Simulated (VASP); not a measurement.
# LiTiO2 (Fd-3m) in VASP: electric field gradients with PBE

Aim: the electric field gradients of LiTiO2 with PBE.

All numbers are computed with VASP 6.6.1; they aren't measurements. Logs are shortened: lines on timing, memory, paths and dates and some standing lists are left out, and cuts for length are marked.

## Step 1: The crystal as given

Symmetry: Fd-3m, No. 227, cubic system. Conventional cell: a = 8.298 Å, b = 8.298 Å, c = 8.298 Å, α = 90.00°, β = 90.00°, γ = 90.00°. Li (site symmetry -3m) is surrounded by 6 O at 2.11 Å. Around Ti (site symmetry -3m) lie 6 O at 2.04 Å. O (site symmetry 3m) is surrounded by 3 Ti at 2.04 Å and 3 Li at 2.11 Å.

The cell comes from a database or a generator and needn't be the stable form of this composition.

## Step 2: Electric field gradients, PBE, collinear spin, typed start

The input, INCAR:

```
PREC = Accurate ; ENCUT = 520
EDIFF = 1E-8 ; ISMEAR = -1
SIGMA = 0.02 ; LREAL = Auto
LASPH = T ; NELM = 150
ALGO = Normal ; ISIF = 2
LWAVE = F ; LCHARG = F
ISPIN = 2 ; MAGMOM = 0 0 0 0 1 1 1 1 0 0 0 0 0 0 0 0
LORBIT = 11 ; LMAXMIX = 4
GGA = PE ; LEFG = T
NBANDS = 72
```

The input, KPOINTS:

```
regular mesh
0
Gamma
  5 5 5
```

The input, POSCAR:

```
LiTiO2
1.0
    0.0000000000      4.1490186694      4.1490186694
    4.1490186694      0.0000000000      4.1490186694
    4.1490186694      4.1490186694      0.0000000000
Li Ti O
4 4 8
Direct
    0.1250000000      0.6250000000      0.6250000000
    0.6250000000      0.6250000000      0.1250000000
    0.6250000000      0.1250000000      0.6250000000
    0.6250000000      0.6250000000      0.6250000000
    0.1250000000      0.1250000000      0.6250000000
    0.1250000000      0.6250000000      0.1250000000
    0.6250000000      0.1250000000      0.1250000000
    0.1250000000      0.1250000000      0.1250000000
    0.3712117433      0.8863647700      0.3712117433
    0.8787882567      0.8787882567      0.8787882567
    0.3712117433      0.3712117433      0.8863647700
    0.8863647700      0.3712117433      0.3712117433
    0.3712117433      0.3712117433      0.3712117433
    0.3636352300      0.8787882567      0.8787882567
    0.8787882567      0.3636352300      0.8787882567
    0.8787882567      0.8787882567      0.3636352300
```

Potentials or basis: VASP PAW PBE potentials, release 64 (Li_sv, Ti_sv, O).

Run with:

```bash
$ cat potpaw_PBE.64/Li_sv/POTCAR potpaw_PBE.64/Ti_sv/POTCAR potpaw_PBE.64/O/POTCAR > POTCAR
$ mpirun -np 1 vasp_std > vasp.out
```

OUTCAR:

```text
PREC = Accurate
   ENCUT = 520
   EDIFF = 1E-8
   ISMEAR = -1
   LREAL = Auto
   LASPH = T
   NELM = 150
   ISIF = 2
   ISPIN = 2
   LORBIT = 11
   GGA = PE

 ion  position               nearest neighbor table
   1  0.125  0.625  0.625-   9 2.11  11 2.11  15 2.11  16 2.11  10 2.11  13 2.11
   2  0.625  0.625  0.125-   9 2.11  12 2.11  14 2.11  15 2.11  10 2.11  13 2.11
   3  0.625  0.125  0.625-  11 2.11  12 2.11  14 2.11  16 2.11  10 2.11  13 2.11
   4  0.625  0.625  0.625-   9 2.11  11 2.11  12 2.11  14 2.11  15 2.11  16 2.11
   5  0.125  0.125  0.625-  10 2.04  13 2.04  12 2.04   9 2.04  14 2.04  15 2.04
   6  0.125  0.625  0.125-  10 2.04  13 2.04  12 2.04  11 2.04  14 2.04  16 2.04
[... 8 lines left out ...]
  15  0.879  0.364  0.879-   8 2.04   7 2.04   5 2.04   2 2.11   1 2.11   4 2.11
  16  0.879  0.879  0.364-   8 2.04   7 2.04   6 2.04   3 2.11   1 2.11   4 2.11

  LATTYP: Found a face centered cubic cell.
 ALAT       =     8.2980373388

  Lattice vectors:

 A1 = (   0.0000000000,   4.1490186694,   4.1490186694)
 A2 = (   4.1490186694,   0.0000000000,   4.1490186694)
 A3 = (   4.1490186694,   4.1490186694,   0.0000000000)

Analysis of symmetry for initial positions (statically):
=====================================================================
 Subroutine PRICEL returns:
 Original cell was already a primitive cell.

 Routine SETGRP: Setting up the symmetry group for a
 face centered cubic supercell.

 Subroutine GETGRP returns: Found 48 space group operations
 (whereof 24 operations were pure point group operations)
 out of a pool of 48 trial point group operations.

The static configuration has the point symmetry T_d .
 The point group associated with its full space group is O_h .

Analysis of symmetry for dynamics (positions and initial velocities):
=====================================================================
 Subroutine PRICEL returns:
 Original cell was already a primitive cell.

 Routine SETGRP: Setting up the symmetry group for a
 face centered cubic supercell.

 Subroutine GETGRP returns: Found 48 space group operations
 (whereof 24 operations were pure point group operations)
 out of a pool of 48 trial point group operations.

The dynamic configuration has the point symmetry T_d .
 The point group associated with its full space group is O_h .

Analysis of structural, dynamic, and magnetic symmetry:
=====================================================================
 Subroutine PRICEL returns:
 Original cell was already a primitive cell.

 Routine SETGRP: Setting up the symmetry group for a
 face centered cubic supercell.

 Subroutine GETGRP returns: Found 48 space group operations
 (whereof 24 operations were pure point group operations)
 out of a pool of 48 trial point group operations.

The overall configuration has the point symmetry T_d .
 The point group associated with its full space group is O_h .

 Subroutine INISYM returns: Found 48 space group operations
 (whereof 24 operations are pure point group operations),
 and found     1 'primitive' translations

----------------------------------------------------------------------------------------

                                     Primitive cell

  volume of cell :     142.8454

  direct lattice vectors                    reciprocal lattice vectors
     0.000000000  4.149018669  4.149018669    -0.120510424  0.120510424  0.120510424
     4.149018669  0.000000000  4.149018669     0.120510424 -0.120510424  0.120510424
     4.149018669  4.149018669  0.000000000     0.120510424  0.120510424 -0.120510424

  length of vectors
     5.867598473  5.867598473  5.867598473     0.208730178  0.208730178  0.208730178

  position of ions in fractional coordinates (direct lattice)
     0.125000000  0.625000000  0.625000000
     0.625000000  0.625000000  0.125000000
     0.625000000  0.125000000  0.625000000
     0.625000000  0.625000000  0.625000000
     0.125000000  0.125000000  0.625000000
     0.125000000  0.625000000  0.125000000
[... 8 lines left out ...]
     0.878788257  0.363635230  0.878788257
[... 123 lines left out ...]
  ---------------------------------------------------
  free energy    TOTEN  =      -120.50857585 eV

  energy without entropy =     -120.49832232  energy(sigma->0) =     -120.50344908

 E-fermi :   8.2585     XC(G=0): -11.5837

 val. band max:        8.2499009297   @ k =  -0.4000   0.4000   0.0000
 cond. band min:       8.3187988313   @ k =   0.4000   0.2000   0.0000
 fundamental gap:      0.0688979016
 Fermi energy:         8.2585472652

 spin component 1

 k-point     1 :       0.0000    0.0000    0.0000
  band No.  band energies     occupation
      1     -50.0064      1.00000
      2     -49.9195      1.00000
      3     -49.9195      1.00000
      4     -49.9195      1.00000
      5     -37.9775      1.00000
      6     -37.9527      1.00000
[... 679 lines left out ...]
     65      11.0439      0.00000
     66      11.0978      0.00000
 Fermi energy:         8.2585472652

 spin component 2

 k-point     1 :       0.0000    0.0000    0.0000
  band No.  band energies     occupation
      1     -50.0065      1.00000
      2     -49.9196      1.00000
      3     -49.9196      1.00000
      4     -49.9196      1.00000
      5     -37.9775      1.00000
      6     -37.9527      1.00000
[... 679 lines left out ...]
     65      11.0438      0.00000
     66      11.0978      0.00000
 [bands above 66 left out]

------------------------ aborting loop because EDIFF is reached ----------------------------------------

  FORCE on cell =-STRESS in cart. coord.  units (eV):
  Direction    XX          YY          ZZ          XY          YZ          ZX
  --------------------------------------------------------------------------------------
  -------------------------------------------------------------------------------------
  Total        4.0229385      4.0229385      4.0229385      0.0000000      0.0000000      0.0000000
  in kB       45.1219456     45.1219456     45.1219456      0.0000000      0.0000000      0.0000000
  external PRESSURE =      45.1219456 kB  Pullay stress =       0.0000000 kB

 VOLUME and BASIS-vectors are now :
 -----------------------------------------------------------------------------
  energy-cutoff  :      520.00
  volume of cell :      142.85
      direct lattice vectors                 reciprocal lattice vectors
     0.000000000  4.149018669  4.149018669    -0.120510424  0.120510424  0.120510424
     4.149018669  0.000000000  4.149018669     0.120510424 -0.120510424  0.120510424
     4.149018669  4.149018669  0.000000000     0.120510424  0.120510424 -0.120510424

 POSITION                                       TOTAL-FORCE (eV/Angst)
 -----------------------------------------------------------------------------------
      5.18627      3.11176      3.11176         0.000000      0.000000      0.000000
      3.11176      3.11176      5.18627         0.000000      0.000000      0.000000
      3.11176      5.18627      3.11176         0.000000      0.000000      0.000000
      5.18627      5.18627      5.18627         0.000000      0.000000      0.000000
      3.11176      3.11176      1.03725         0.000000      0.000000      0.000000
      3.11176      1.03725      3.11176         0.000000      0.000000      0.000000
[... 8 lines left out ...]
      5.15484      7.29222      5.15484         0.099160     -0.099160      0.099160
      5.15484      5.15484      7.29222         0.099160      0.099160     -0.099160
 -----------------------------------------------------------------------------------
    total drift:                                0.000000      0.000000      0.000000

  FREE ENERGIE OF THE ION-ELECTRON SYSTEM (eV)
  ---------------------------------------------------
  free  energy   TOTEN  =      -120.5085758453 eV

  energy  without entropy=     -120.4983223171  energy(sigma->0) =     -120.50344908

 Electric field gradients (V/A^2)
---------------------------------------------------------------------
 ion       V_xx      V_yy      V_zz      V_xy      V_xz      V_yz
---------------------------------------------------------------------
   1      -0.001     0.000     0.000     0.321     0.321    -0.329
   2       0.000     0.000    -0.001    -0.329     0.321     0.321
   3       0.000    -0.001     0.000     0.321    -0.329     0.321
   4       0.000     0.000     0.000    -0.328    -0.328    -0.328
   5      -0.000    -0.000     0.001     7.789    -7.786    -7.786
   6      -0.000     0.001    -0.000    -7.786     7.789    -7.786
[... 8 lines left out ...]
  15      -0.000     0.000    -0.000     0.215    -0.218     0.215
  16      -0.000    -0.000     0.000    -0.218     0.215     0.215
---------------------------------------------------------------------

 Electric field gradients after diagonalization (V/A^2)
 (convention: |V_zz| > |V_xx| > |V_yy|)
----------------------------------------------------------------------
 ion       V_xx      V_yy      V_zz     asymmetry (V_yy - V_xx)/ V_zz
----------------------------------------------------------------------
   1       0.329     0.317    -0.647       0.018
   2       0.329     0.317    -0.647       0.018
   3       0.329     0.317    -0.647       0.018
   4       0.328     0.328    -0.655       0.000
   5      -7.789    -7.785    15.575       0.000
   6      -7.789    -7.785    15.575       0.000
[... 8 lines left out ...]
  15       0.218     0.214    -0.433       0.009
  16       0.218     0.214    -0.433       0.009
----------------------------------------------------------------------

           NMR quadrupolar parameters

 Cq : quadrupolar parameter    Cq=e*Q*V_zz/h
 eta: asymmetry parameters     (V_yy - V_xx)/ V_zz
 Q  : nuclear electric quadrupole moment in mb (millibarn)
----------------------------------------------------------------------
 ion       Cq(MHz)       eta       Q (mb)
----------------------------------------------------------------------
   1      -0.002       0.018       1.000
   2      -0.002       0.018       1.000
   3      -0.002       0.018       1.000
   4      -0.002       0.000       1.000
   5       0.038       0.000       1.000
   6       0.038       0.000       1.000
[... 8 lines left out ...]
  15      -0.001       0.009       1.000
  16      -0.001       0.009       1.000
----------------------------------------------------------------------

 total charge

# of ion       s       p       d       tot
------------------------------------------
    1        2.017   0.052   0.000   2.069
    2        2.017   0.052   0.000   2.069
    3        2.017   0.052   0.000   2.069
    4        2.017   0.052   0.000   2.069
    5        2.189   6.229   1.936  10.354
    6        2.189   6.229   1.936  10.354
[... 8 lines left out ...]
   15        1.558   3.504   0.000   5.062
   16        1.558   3.504   0.000   5.062
--------------------------------------------------
tot         29.289  53.157   7.743  90.188

 magnetization (x)

# of ion       s       p       d       tot
------------------------------------------
    1       -0.000   0.000   0.000   0.000
    2       -0.000   0.000   0.000   0.000
    3       -0.000   0.000   0.000   0.000
    4       -0.000   0.000   0.000   0.000
    5        0.000  -0.000  -0.000  -0.000
    6        0.000  -0.000  -0.000  -0.000
[... 8 lines left out ...]
   15        0.000  -0.000   0.000  -0.000
   16        0.000  -0.000   0.000  -0.000
--------------------------------------------------
tot          0.000  -0.000  -0.000  -0.000
```

Wall time 11 min (1 thread of Intel Xeon Platinum 8259CL at 2.50GHz (Skylake/Cascade Lake), shared host); peak memory 0.46 GiB.

What came out:

```
Free energy                                           : -120.5086 eV
Largest force                                         : 0.172 eV/Å
Band gap on the k mesh                                : none (metal or under the smearing width)
Net moment                                            : 0.00 μB per cell
Valence electrons inside the program's atomic spheres : Li 2.07; Ti 10.35; O 5.06
```

Forces in eV/Å, atoms in the order of the input:
```
Li   0.000  0.000  0.000
Li   0.000  0.000  0.000
Li   0.000  0.000  0.000
Li   0.000  0.000  0.000
Ti   0.000  0.000  0.000
Ti   0.000  0.000  0.000
Ti   0.000  0.000  0.000
Ti   0.000  0.000  0.000
O   -0.099  0.099 -0.099
O   -0.099 -0.099 -0.099
O   -0.099 -0.099  0.099
O    0.099 -0.099 -0.099
O    0.099  0.099  0.099
O   -0.099  0.099  0.099
O    0.099 -0.099  0.099
O    0.099  0.099 -0.099
```

Electric field gradients, principal values (V/Å²):
```
atom     Vxx     Vyy     Vzz
1 Li   0.317   0.329  -0.647
2 Li   0.317   0.329  -0.647
3 Li   0.317   0.329  -0.647
4 Li   0.328   0.328  -0.655
5 Ti  -7.785  -7.789  15.575
6 Ti  -7.785  -7.789  15.575
7 Ti  -7.785  -7.789  15.575
8 Ti  -7.788  -7.788  15.575
 9 O   0.214   0.218  -0.433
10 O   0.219   0.219  -0.437
11 O   0.214   0.218  -0.433
12 O   0.214   0.218  -0.433
13 O   0.219   0.219  -0.437
14 O   0.214   0.218  -0.433
15 O   0.214   0.218  -0.433
16 O   0.214   0.218  -0.433
```

Caveat: the cutoff is under 1.25 times the usual one of these potentials, so pressure, stress and relaxed cells hold a basis-set (Pulay) error; semilocal functionals often make such compounds metallic where correlation or magnetic order opens a gap, which also shifts bond lengths.
